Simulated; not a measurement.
# HfAu$_{2}$: what symmetry allows forces and stress to be

```
Hf Au
1.0
    -1.77286    1.77286    4.35630
     1.77286   -1.77286    4.35630
     1.77286    1.77286   -4.35630
Hf Au
1 2
Direct
  0.00000 0.00000 0.00000
  0.67252 0.67252 0.00000
  0.33265 0.33265 0.00000
```

All numbers below come from DFT PBE, scalar-relativistic, plane waves, PAW.

Plane waves to 420 eV, a k mesh through Γ of 14×14×14 on the computed 3-atom cell and Gaussian smearing (0.10 eV); no spin polarisation.

This distorted cell has space group I4mm, with 8 operations.

Question: Without a calculation: in which directions can each atom feel a force?

Answer: A force must be left unchanged by every operation that keeps its atom in place, so it lies in the space that those operations leave fixed. Atoms that the group maps onto each other feel forces of one size.
| atom | site symmetry | operations at the site | equivalent to atom | allowed force (Cartesian) |
| --- | --- | --- | --- | --- |
| Hf1 | 4mm | 8 | 1 | along (0.00, 0.00, 1.00) |
| Au2 | 4mm | 8 | 2 | along (0.00, 0.00, 1.00) |
| Au3 | 4mm | 8 | 3 | along (0.00, 0.00, 1.00) |

That leaves 3 independent force components of 9, tied by 1 condition that the forces sum to zero, so 2 remain. A relaxation in this cell that keeps the symmetry moves the atoms in these directions alone.

Question: And the stress tensor?

Answer: It must be invariant under the point group, which leaves 2 independent components: yz, xz, xy vanish; xx = yy.

Question: Do the computed values obey this?

Answer: Yes. Forces (eV/Å):
```
Hf1  0.000  0.000  0.235
Au2  0.000  0.000 -0.422
Au3  0.000  0.000  0.187
```

Stress (GPa, compression positive, xx yy zz yz xz xy): 4.19 4.19 4.93 0.00 0.00 0.00. The program imposes the same operations on density, forces and stress, so this confirms the analysis and is no independent test of the calculation.

Spin–orbit coupling is left out, which can shift energies with elements as heavy as these.

Cost: the PBE single point behind this (3 atoms in its input) needed 96 s of wall time on one thread (processor not recorded). The program was a development build.
